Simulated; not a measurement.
# H4NF: the band gap up the ladder of functionals

The task here is to estimate one member of a computed series from the others.

Program: an electronic-structure code. PAW datasets, plane waves. The values are computed, spin-unpolarised, and not measurements.

### The structure to begin with

The cell was relaxed beforehand with r2SCAN+rVV10.

Space group P6_3mc (No. 186), hexagonal; a = 4.413 Å, c = 7.135 Å in the conventional setting, 10.03 Å³ an atom. H has 1 N at 1.04 Å; N has 4 H at 1.04 Å; F has 4 H at 1.65 Å.

Structure file:

```xyz
12
Lattice="4.4129 0.0000 0.0000 -2.2065 3.8217 0.0000 0.0000 0.0000 7.1355" Properties=species:S:1:pos:R:3 pbc="T T T"
H     2.2065    0.2917    6.5867
H     1.3559    1.7650    6.5867
H     0.0000    2.5478    1.6326
H     2.2065    1.2739    5.2003
H     0.8506    2.0567    3.0190
H     3.0571    1.7650    6.5867
H     0.0000    3.5300    3.0190
H    -0.8506    2.0567    3.0190
N     0.0000    2.5478    2.6738
N     2.2065    1.2739    6.2415
F     0.0000    2.5478    7.1168
F     2.2065    1.2739    3.5491
```

The first run:

Contents of input.yaml:

```yaml
crystal:
  lattice:
    - [4.4129322024, 0.0, 0.0]
    - [-2.2064661012, 3.8217113924, 0.0]
    - [0.0, 0.0, 7.1354575817]
  atoms:
    - { symbol: H, position: [0.5381652889, 0.0763305778, 0.9230999464] }
    - { symbol: H, position: [0.5381652889, 0.4618347111, 0.9230999464] }
    - { symbol: H, position: [0.3333333333, 0.6666666667, 0.2287946825] }
    - { symbol: H, position: [0.6666666667, 0.3333333333, 0.7287946825] }
    - { symbol: H, position: [0.4618347111, 0.5381652889, 0.4230999464] }
    - { symbol: H, position: [0.9236694222, 0.4618347111, 0.9230999464] }
    - { symbol: H, position: [0.4618347111, 0.9236694222, 0.4230999464] }
    - { symbol: H, position: [0.0763305778, 0.5381652889, 0.4230999464] }
    - { symbol: "N", position: [0.3333333333, 0.6666666667, 0.3747215682] }
    - { symbol: "N", position: [0.6666666667, 0.3333333333, 0.8747215682] }
    - { symbol: F, position: [0.3333333333, 0.6666666667, 0.9973839001] }
    - { symbol: F, position: [0.6666666667, 0.3333333333, 0.4973839001] }
kpoints:
  mp_grid: { grid: [6, 6, 4] }
  band_path:
    path:
      - [[0.0, 0.0, 0.0], [0.5, 1.493269308339e-17, 2.91475512151e-19], [0.3333333333333, 0.3333333333333, 1.943170081021e-19], [0.0, 0.0, 0.0], [-3.297258122261e-36, 8.173228318078e-37, 0.5], [0.5, 1.490484305757e-17, 0.5], [0.3333333333333, 0.3333333333333, 0.5], [-3.297258122261e-36, 8.173228318078e-37, 0.5]]
      - [[0.5, 1.490484305757e-17, 0.5], [0.5, 1.493269308339e-17, 2.91475512151e-19]]
      - [[0.3333333333333, 0.3333333333333, 0.5], [0.3333333333333, 0.3333333333333, 1.943170081021e-19]]
    npoints: 10
hamiltonian:
  xc: pbe
scf:
  occupations: { method: fermi_dirac, width: 0.02 }
  n_extra_bands: 7
output:
  forces: true
  stress: true
  eigenvalues: true
```

Steps of the session up to this table: PBE bands along the symmetry lines; r2SCAN; HSE06 at the same geometry; PBE0.

One of the session's tables, all rows but one given; the rest of the session is left out.

| level | gap (eV) |
| --- | --- |
| PBE | ? |
| r2SCAN | 6.59 |
| HSE06 | 7.85 |
| PBE0 | 8.62 |

**Question.** Estimate the row for PBE.

**Answer.** gap (eV): 6.03. In the column «gap (eV)» it is the lowest.

Meshes: PBE 6×6×4, r2SCAN 6×6×4, HSE06 6×6×2, PBE0 6×6×2

In words: PBE gives the least gap, 6.03 eV, and PBE0 the largest, 8.62 eV. PBE reaches 77 % of the HSE06 value, and r2SCAN 84 %. PBE0 lies 0.77 eV above HSE06, which differs from it by screening the long-range exchange.

Limits of these values: Warnings in the runs' records: stress scf threshold loose, stress exchange threshold loose, xc potential rough in thin density.

Wall-clock times with 12 atoms in the input: PBE band structure, 5.4 s; r2SCAN single point, 10 s; HSE06 single point, 28 s; PBE0 single point, 36 s. They ran on one NVIDIA H100 GPU, with 2 threads of AMD EPYC 7R13 (Zen 3). The times give a sense of scale, and aren't a controlled comparison. The hosts were shared, and the program was a development build.
